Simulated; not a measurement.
The system is ZrTiN2.

```
Zr Ti N
1.0
     1.57391    0.90870    5.11815
    -1.57391    0.90870    5.11815
     0.00000   -1.81740    5.11815
Zr Ti N
1 1 2
Direct
  0.50000 0.50000 0.50000
  0.00000 0.00000 0.00000
  0.25633 0.25633 0.25633
  0.74367 0.74367 0.74367
```

The cell comes from a database or a generator and needn't be the stable form of this composition.

| Quantity | Value |
| --- | --- |
| Program | unnamed code |
| Task | relaxation of cell and atoms |
| Functional | PBEsol |
| Potentials or basis | built-in PAW |
| Cutoff | 420 eV (not typed: the program's choice for these potentials) |
| k mesh | 10 × 10 × 10 |
| Occupations | fermi-dirac, width 0.05 eV |
| Spin | no spin polarisation |
| Hubbard terms | Ti d U = 2 eV, Zr d U = 2 eV |

At the start: volume 10.98 Å³/atom.

**Question.** How do energy, volume and symmetry change on relaxing?

**Answer.** It ends after 8 steps and the volume is 10.65 Å³/atom (-3.0 %); space group R-3m (No. 166, to 0.05 Å).

Step by step:
```csv
step,energy change (eV),largest force (eV/Å),volume (Å³)
1,0.0000,0.2039,43.92
2,-0.0342,0.1573,42.25
3,-0.0376,0.0113,42.67
4,-0.0378,0.0002,42.64
5,-0.0378,0.0006,42.63
6,-0.0347,0.0002,42.63
7,-0.0348,0.0001,42.62
8,-0.0347,0.0001,42.62
```

Final structure:
```yaml
crystal:
  lattice:
    - [1.55758, 0.89927, 5.07093]
    - [-1.55758, 0.89927, 5.07093]
    - [0.00000, -1.79853, 5.07093]
  atoms:
    - { symbol: Zr, position: [0.50000, 0.50000, 0.50000] }
    - { symbol: Ti, position: [0.00000, 0.00000, 0.00000] }
    - { symbol: N, position: [0.25574, 0.25574, 0.25574] }
    - { symbol: N, position: [0.74426, 0.74426, 0.74426] }
```

Caveat: the plane-wave basis is chosen anew once the cell has moved, so the energies of steps on either side of that aren't comparable; the pressure holds a Pulay correction of +0.4 GPa for the finite cutoff; U without spin polarisation on a metal has little footing; the PAW data sets come from PBE, with cores solved anew for the run's functional, which leaves a small shift of forces and pressure.

The PBEsol+U cell relaxation behind this (4 atoms in its input) took 43 s on 2 threads of Arm Neoverse V1, with a peak memory of 0.52 GiB. The command was `dft run input.yaml --threads 2 --pin off --max-ram 5632MiB --backend cpu --events-out ev --progress --plain --runs-dir out`. The host was shared, and the program was a development build.
